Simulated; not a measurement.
Runs of the program on MnS. It takes space group Fm-3m (No. 225, cubic). Conventional cell: a = 5.209 Å, b = 5.209 Å, c = 5.209 Å, α = 90.00°, β = 90.00°, γ = 90.00°. Mn (site symmetry m-3m) is surrounded by 6 S at 2.60 Å. S (site symmetry m-3m) has 6 Mn at 2.60 Å as nearest neighbours.

```tsv
task	level	cell	k mesh	points for each segment of the path	gap on the mesh (eV)	pressure (GPa)	moment (μB)	relaxed volume (Å³/atom)
relaxation of cell and atoms	RPBE+D3(BJ)	relaxed	9 × 9 × 9	-	-	0.0	(a)	15.79
relaxation of cell and atoms	PBEsol	relaxed	9 × 9 × 9	-	none	0.0	(b)	14.85
relaxation of cell and atoms	HSE06	relaxed	5 × 5 × 5	-	1.32	0.0	5.00	18.04
band structure	LDA	as given	9 × 9 × 9	14	none	-11.6	4.57	-
relaxation of cell and atoms	LDA	relaxed	9 × 9 × 9	-	none	0.0	3.63	13.87
band structure	PBE	as given	9 × 9 × 9	14	none	-2.9	(c)	-
band structure	PBEsol	as given	9 × 9 × 9	14	none	-7.3	4.68	-
relaxation of cell and atoms	BLYP+D4	relaxed	9 × 9 × 9	-	none	0.0	4.02	15.36
```

Alike in all rows: potentials or basis built-in PAW; spin collinear, ferromagnetic start; cutoff (eV) 420; smearing fermi-dirac 0.05 eV.

Task: Fill in the values left out.

Result: (a) 4.43; (b) 3.98; (c) 4.71.

Caveats: a cell with one magnetic atom can't hold antiferromagnetic order, which such compounds often take; the PAW data sets come from PBE, with cores solved anew for the run's functional, which leaves a small shift of forces and pressure (some runs); semilocal functionals often make such compounds metallic where correlation or magnetic order opens a gap, which also shifts bond lengths (some runs); the plane-wave basis is chosen anew once the cell has moved, so the energies of steps on either side of that aren't comparable (some runs); the volume moved by over 15 % (some runs); the volume moved by -11 % from the deposited cell, more than functionals usually miss (some runs); the volume moved by -16 % from the deposited cell, more than functionals usually miss (some runs).

A k mesh can miss the band edges.

A gap of «none» marks a metal or a gap under the smearing width.

Time and hardware: 8 timed runs behind this (inputs of 2 atoms) needed 3.6 to 55 s of wall time each (median 8.6 s), on 2 threads of Arm Neoverse V1. Of these: LDA band structure, 3.6 s; PBE band structure, 3.7 s; PBEsol cell relaxation, 6.5 s; LDA cell relaxation, 11 s; RPBE+D3(BJ) cell relaxation, 18 s; HSE06 cell relaxation, 55 s. Launch command: `dft run input.yaml --threads 2 --pin off --max-ram 5632MiB --backend cpu --events-out ev --progress --plain --runs-dir out`. Each time covers all that its run computed. The hosts were shared, and the program was a development build.
